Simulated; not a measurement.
How much do the gradients of Sr2LuTaO6 depend on the method?

Cell: a computed structure from the Materials Project (it need not be an observed phase), atoms as given.

Space group Pnn2 (No. 34); a = 5.8910, b = 8.2984, c = 5.8627 Å.

| site | Wyckoff | site symmetry | x | y | z |
| --- | --- | --- | --- | --- | --- |
| Sr | 4c | 1 | 0.4837 | 0.2519 | 0.0020 |
| Lu | 2a | ..2 | 0.0000 | 0.0000 | 0.0030 |
| Ta | 2b | ..2 | 0.0000 | 0.5000 | 0.0033 |
| O9 | 4c | 1 | 0.5104 | 0.2399 | 0.4864 |
| O13 | 4c | 1 | 0.2317 | 0.4973 | 0.2514 |
| O17 | 4c | 1 | 0.2504 | 0.0070 | 0.2732 |

One atom of each set is listed.

First run. Computed with an electronic-structure code: DFT, PBE, plane waves and PAW, scalar-relativistic, 420 eV cutoff, Γ-centred 4×3×4 k-points, Fermi–Dirac smearing 0.02 eV.

| site | V_zz (10²¹ V/m²) | η |
| --- | --- | --- |
| Sr | -0.72 | 0.84 |
| Lu | -3.23 | 0.90 |
| Ta | -3.38 | 0.07 |
| O9 | -1.04 | 0.99 |
| O13 | -1.07 | 0.93 |
| O17 | -1.06 | 0.76 |

Second run. The same atoms and settings, except that the functional is r2SCAN and the cutoff is 500 eV.

(1) Given the first result, estimate the second.

## Answers

(1) 

```csv
site,V_zz,η,change of V_zz
Sr,-0.74,0.84,-0.02
Lu,-3.24,0.88,-0.01
Ta,-3.37,0.06,+0.01
O9,1.05,0.90,–
O13,1.02,1.00,–
O17,-1.01,0.83,+0.05
```

The largest change of V_zz along a kept axis is on O17, from -1.06 to -1.01. In per cent, |V_zz| changes by +3 on Sr, 0 on Lu, 0 on Ta, -5 on O (all sites that start above 0.5, bar those whose gradient vanishes or changes sign or whose main axis turns by over 40°). On O13, O9 the largest principal value lies along another axis in the second run, so the two V_zz can't be compared directly.

Without spin–orbit coupling the gradients at and beside Lu and Ta can be off by some per cent, at some sites by more. With these PAW files V_zz is typically within 2 to 3 % of all-electron values, but misses above 10 % occur on Ta.
For the first run: The largest force is 0.3 eV/Å, so the atoms aren't at the calculated equilibrium and relaxing them would move these values.
For the second run: The largest force is 0.4 eV/Å, so the atoms aren't at the calculated equilibrium and relaxing them would move these values.

Cost: of two timed runs behind this (inputs of 20 atoms), the shorter took 2.2 min of wall time and the longer 4.2 min, on one thread of Arm Neoverse V1. Launch command: `dft run input.yaml --threads 1 --pin off --max-ram 2560MiB --backend cpu --events-out ev --progress --plain --runs-dir out`. The hosts were shared with other jobs. The program was a development build.
